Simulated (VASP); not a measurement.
Wanted: the native input for a VASP 6.6.1 run.

| Quantity | Value |
| --- | --- |
| Task | single point |
| Functional | LDA |
| Potentials or basis | VASP PAW LDA potentials, release 64 (Li_sv, Bi_d) |
| Cutoff | 520 eV |
| k mesh | 6 × 6 × 6 |
| Occupations | gaussian, width 0.1 eV |
| Spin | no spin polarisation |
| Dipole correction | no |
| Further INCAR settings | ALGO = Normal; EDIFF = 1e-06; NBANDS = 20 |

The structure of Li3Bi lies in POSCAR:

```
Li3Bi
1.0
    0.0000000000      3.3454961995      3.3454961995
    3.3454961995      0.0000000000      3.3454961995
    3.3454961995      3.3454961995      0.0000000000
Li Bi
3 1
Direct
    0.7500000000      0.7500000000      0.7500000000
    0.5000000000      0.5000000000      0.5000000000
    0.2500000000      0.2500000000      0.2500000000
    0.0000000000      0.0000000000      0.0000000000
```

The cell comes from a database or a generator and needn't be the stable form of this composition.

One way to write it, as run:

INCAR

```
  ALGO = Normal
  EDIFF = 1E-6
  ENCUT = 520
  ISIF = 2
  ISMEAR = 0
  LASPH = True
  LCHARG = False
  LREAL = False
  LWAVE = False
  NBANDS = 20
  NELM = 100
  PREC = Accurate
  SIGMA = 0.1
```

KPOINTS

```
k-points
0
Gamma
  6 6 6
```

Potentials or basis: VASP PAW LDA potentials, release 64 (Li_sv, Bi_d).

Run with:

```console
$ cat potpaw_LDA.64/Li_sv/POTCAR potpaw_LDA.64/Bi_d/POTCAR > POTCAR
$ mpirun -np 1 vasp_std > vasp.out
```

It gave:

```yaml
Band_gap_on_the_k_mesh: 0.44 eV, indirect (least direct gap 1.06 eV)
```

Caveat: spin-orbit coupling is left out, which as a rule narrows the gap of such compounds by several tenths of an eV.

Run time: 15 s on 1 thread of Intel(R) Xeon(R) Platinum 8559C (Emerald Rapids), on a shared host, peak memory 0.17 GiB.
